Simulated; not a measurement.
Is this LuAlO₃ structure a true minimum?

It was relaxed at this level from a Materials Project cell.

Level of theory: DFT PBE, scalar-relativistic, plane waves, PAW. Plane waves to 420 eV, a k mesh through Γ of 6×6×6 on the computed 10-atom cell and Gaussian smearing (0.02 eV); no spin polarisation.

The cell below (10 atoms, space group R-3c (No. 167)) is relaxed within its symmetry.

```
Lu Al O
1.0
     2.63851    1.52335    4.22243
    -2.63851    1.52335    4.22243
     0.00000   -3.04669    4.22243
Lu Al O
2 2 6
Direct
  0.75000 0.75000 0.75000
  0.25000 0.25000 0.25000
  0.00000 0.00000 0.00000
  0.50000 0.50000 0.50000
  0.75000 0.33499 0.16501
  0.66501 0.83499 0.25000
  0.83499 0.25000 0.66501
  0.16501 0.75000 0.33499
  0.33499 0.16501 0.75000
  0.25000 0.66501 0.83499
```

For the test it was strained at random (σ = 1.5 % a component), the atoms were moved at random (σ = 0.15 Å), and all was relaxed again on a coarse 3×3×3 mesh (in the run’s order of axes) with 0.10 eV smearing, with no symmetry imposed.

**Question.** Does it come back?

**Answer.** It doesn't return. The energy falls by 8 meV/atom on that mesh, the volume changes by 2.1 %, and the end has space group R3c (No. 161) at a loose tolerance. Relaxed again on a 6×6×6 mesh with 0.02 eV smearing, the new structure lies 8 meV/atom below the first (mesh in the axes of the run's cell; the cell below is made exact in the group named). Space group R3c (No. 161), trigonal, a = 5.261 Å, c = 13.015 Å. Lu has 3 O at 2.20 Å, 3 O at 2.38 Å, 6 O at 3.00–3.11 Å, 7 Al at 3.01–3.32 Å and 1 Al at 3.50 Å; Al is surrounded by 6 O at 1.89–1.96 Å, 7 Lu at 3.01–3.32 Å and 1 Lu at 3.50 Å; O is surrounded by 2 Al at 1.89–1.96 Å, 1 Lu at 2.20 Å and 1 Lu at 2.38 Å.

```cif
data_structure
_symmetry_space_group_name_H-M 'P 1'
_symmetry_Int_Tables_number 1
_cell_length_a 5.2960
_cell_length_b 5.2960
_cell_length_c 5.2960
_cell_angle_alpha 59.562
_cell_angle_beta 59.562
_cell_angle_gamma 59.562
_cell_volume 103.98
loop_
_atom_site_label
_atom_site_type_symbol
_atom_site_fract_x
_atom_site_fract_y
_atom_site_fract_z
_atom_site_occupancy
Lu1 Lu 0.72958 0.72958 0.72958 1
Lu2 Lu 0.22958 0.22958 0.22958 1
Al1 Al 0.99861 0.99861 0.99861 1
Al2 Al 0.49861 0.49861 0.49861 1
O1 O 0.33966 0.16583 0.76578 1
O2 O 0.83966 0.26578 0.66583 1
O3 O 0.26578 0.66583 0.83966 1
O4 O 0.76578 0.33966 0.16583 1
O5 O 0.16583 0.76578 0.33966 1
O6 O 0.66583 0.83966 0.26578 1
```

Wall times with 10 atoms in the input, where recorded: PBE single point, 3.4 s; PBE cell relaxation (3 runs), 96 s to 2 min each. They ran on one thread of Arm Neoverse V1. Launch command: `dft run input.yaml --threads 1 --pin off --max-ram 2560MiB --backend cpu --events-out ev --progress --plain --runs-dir out`. The times give a sense of scale, and aren't a controlled comparison. The hosts were shared with other jobs. The program was a development build.
